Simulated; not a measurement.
**Equation of state of Li3Pb**

```cif
data_structure
_symmetry_space_group_name_H-M 'Fm-3m'
_symmetry_Int_Tables_number 225
_cell_length_a 6.6870
_cell_length_b 6.6870
_cell_length_c 6.6870
_cell_angle_alpha 90.000
_cell_angle_beta 90.000
_cell_angle_gamma 90.000
_cell_volume 299.02
loop_
_atom_site_label
_atom_site_type_symbol
_atom_site_symmetry_multiplicity
_atom_site_Wyckoff_symbol
_atom_site_fract_x
_atom_site_fract_y
_atom_site_fract_z
_atom_site_occupancy
Li1 Li 4 b 0.50000 0.00000 0.00000 1
Li2 Li 8 c 0.25000 0.75000 0.75000 1
Pb1 Pb 4 a 0.00000 0.00000 0.00000 1
```

The runs use the primitive cell with vectors (0.000, 3.344, 3.344), (3.344, 0.000, 3.344), (3.344, 3.344, 0.000) Å, to which the k mesh refers.

Symmetry: Fm-3m, No. 225, cubic system. Conventional cell: a = 6.687 Å, b = 6.687 Å, c = 6.687 Å, α = 90.00°, β = 90.00°, γ = 90.00°. Li (site symmetry m-3m) is surrounded by 8 Li at 2.90 Å. Li (site symmetry -43m) has 4 Li at 2.90 Å and 4 Pb at 2.90 Å as nearest neighbours. Pb (site symmetry m-3m) is surrounded by 8 Li at 2.90 Å.

The cell is COD entry 1523128, as deposited and not checked against the literature; nothing was relaxed.

No spin–orbit coupling, which matters for the heavy atoms here.

Methods: DFT, PBEsol, all-electron LAPW, scalar-relativistic; DFT, PBEsol, PAW with the program's default frozen-core files, scalar-relativistic.

For LAPW: a Γ-centred 11×11×11 k mesh, Fermi–Dirac smearing of 0.05 eV, basis error target 1 meV/atom, no spin polarisation. PAW takes a cutoff of 420 eV at this cell (files made with PBE, cores remade for this functional). The runs share mesh, smearing and spin set-up. Plane-wave (PAW) pressures include the program's estimate of the Pulay term.

The cell above is scaled evenly, with fractional coordinates and shape held.

Q: Estimate the equilibrium volume and bulk modulus that all-electron LAPW gives for this fixed shape.

A: V0 = 18.13 Å³/atom, B0 = 27 GPa, B0′ = 3.9, from a third-order Birch–Murnaghan fit to these pressures:
```csv
V/V(cell),V (Å³/atom),"P, LAPW (GPa)","P, PAW (GPa)","free energy over the lowest listed, PAW (meV/atom)"
0.9400,17.567,0.91,0.91,1.4
0.9600,17.941,0.29,0.29,0.0
0.9800,18.315,-0.28,-0.28,0.0
0.9900,18.502,-0.54,-0.54,0.5
1.0000,18.688,-0.79,-0.79,1.3
1.0100,18.875,-1.02,-1.02,2.3
1.0200,19.062,-1.25,-1.25,3.6
1.0400,19.436,-1.66,-1.66,7.0
1.0600,19.810,-2.04,-2.04,11.4
```

PAW's V0 lies 0.00 % from the all-electron value and its B0 0.0 %. Symmetry fixes shape and coordinates here, so this is the relaxed modulus.

Run times: 18 timed runs behind this (inputs of 4 atoms) took 3.1 to 20 s of wall time each (median 8.8 s), on one thread of Arm Neoverse V1 or Intel Xeon 6975P-C (Granite Rapids). Launch command: `dft run input.yaml --threads 1 --pin off --max-ram 4096MiB --backend cpu --events-out ev --progress --plain --runs-dir out`. The hosts were shared, and the program was a development build.
